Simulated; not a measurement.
## NbTe2: the effect of functional

NbTe2:

```
Te Nb
1.0
     3.76942    0.00000    0.00000
    -1.88471    3.26442    0.00000
     0.00000    0.00000    7.24233
Te Nb
2 1
Direct
  0.33333 0.66667 0.25437
  0.66667 0.33333 0.74563
  0.00000 0.00000 0.00000
```

Measurements of this composition are mostly on another form, of space group No. 12.

The cell isn't the ideal one: volume scaled by 1.04.

Alike in all runs:

```yaml
Program: an electronic-structure code
Task: single point
Potentials_or_basis: built-in PAW
k_mesh: 8 × 8 × 4
Occupations: fermi-dirac, width 0.05 eV
Spin: no spin polarisation
```

| functional | cutoff | pressure (GPa) | largest force (eV/Å) |
| --- | --- | --- | --- |
| LDA | 420 eV (not typed: the program's choice for these potentials) | ? | ? |
| PBEsol | 420 eV (not typed: the program's choice for these potentials) | -5.9 | 0.55 |
| r2SCAN | 500 eV (not typed: the program's choice for these potentials) | -3.4 | 0.52 |

What does the run with functional LDA give?

Pressure -7.4 GPa; largest force 0.72 eV/Å.

Caveats: the PAW data sets come from PBE, with cores solved anew for the run's functional, which leaves a small shift of forces and pressure; this functional lacks dispersion, which binds the layers, so the pressure and a relaxed spacing across them are unreliable (some runs).

Wall-clock times with 3 atoms in the input: PBEsol single point, 3.5 s; LDA single point, 4.2 s; r2SCAN single point, 8.7 s. They ran on one thread of Intel Xeon at 2.3 GHz. Launch command: `dft run input.yaml --threads 1 --pin off --max-ram 3584MiB --backend cpu --events-out ev --progress --plain --runs-dir out`. This isn't a like-for-like benchmark. The hosts were shared with other jobs. The program was a development build.
